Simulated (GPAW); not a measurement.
The system is TiAu.

```
CELL_PARAMETERS angstrom
3.32226 0.00000 0.00000
0.00000 3.32226 0.00000
0.00000 0.00000 6.10292
ATOMIC_POSITIONS crystal
Au 0.50000 0.00000 0.63966
Au 0.00000 0.50000 0.36034
Ti 0.50000 0.00000 0.13550
Ti 0.00000 0.50000 0.86450
```

Measurements of this composition are mostly on another form, of space group No. 51.

- Program: GPAW 26.7.0
- Task: relaxation of cell and atoms
- Functional: PBEsol
- Potentials or basis: PAW data sets generated in the run's folder for this functional
- Cutoff: 600 eV
- Basis: pw
- k mesh: 5 × 5 × 3
- Occupations: fermi-dirac, width 0.05 eV
- Spin: no spin polarisation

At the start: pressure -2.9 GPa; volume 16.84 Å³/atom.

Problem. Where does the relaxation end?

Solution. Over 8 steps the energy falls by 4.1 meV/atom and the volume is 16.54 Å³/atom (-1.8 %); space group P4/nmm (No. 129, to 0.05 Å).

The path:
| step | energy change (eV) | largest force (eV/Å) | pressure (GPa) | volume (Å³) |
| --- | --- | --- | --- | --- |
| 1 | 0.0000 | 0.0479 | -2.93 | 67.36 |
| 2 | -0.0038 | 0.0321 | -2.42 | 67.14 |
| 3 | -0.0111 | 0.0402 | 0.33 | 66.01 |
| 4 | -0.0116 | 0.0282 | 0.30 | 66.02 |
| 5 | -0.0144 | 0.0917 | 0.20 | 66.02 |
| 6 | -0.0148 | 0.0894 | 0.15 | 66.04 |
| 7 | -0.0163 | 0.0356 | -0.02 | 66.13 |
| 8 | -0.0166 | 0.0094 | -0.02 | 66.14 |

Final structure:
```
Au Ti
1.0
     3.32777    0.00000    0.00000
     0.00000    3.32777    0.00000
     0.00000    0.00000    5.97260
Au Ti
2 2
Direct
  0.50000 0.00000 0.63945
  0.00000 0.50000 0.36055
  0.50000 0.00000 0.13641
  0.00000 0.50000 0.86359
```

Caveat: the k mesh is coarse (spacing up to 0.38 Å⁻¹), so the values aren't converged; with these Cu and Au data sets, volumes or pressures lay over 1.5 % or 2 GPa off other programs in two to four cells of ten; the real-space grid changes only in steps as the cell moves.

Run time: the PBEsol cell relaxation behind this (4 atoms in its input) took 2.2 min on one thread of Arm Neoverse V2. The host was shared, so the time is rough.
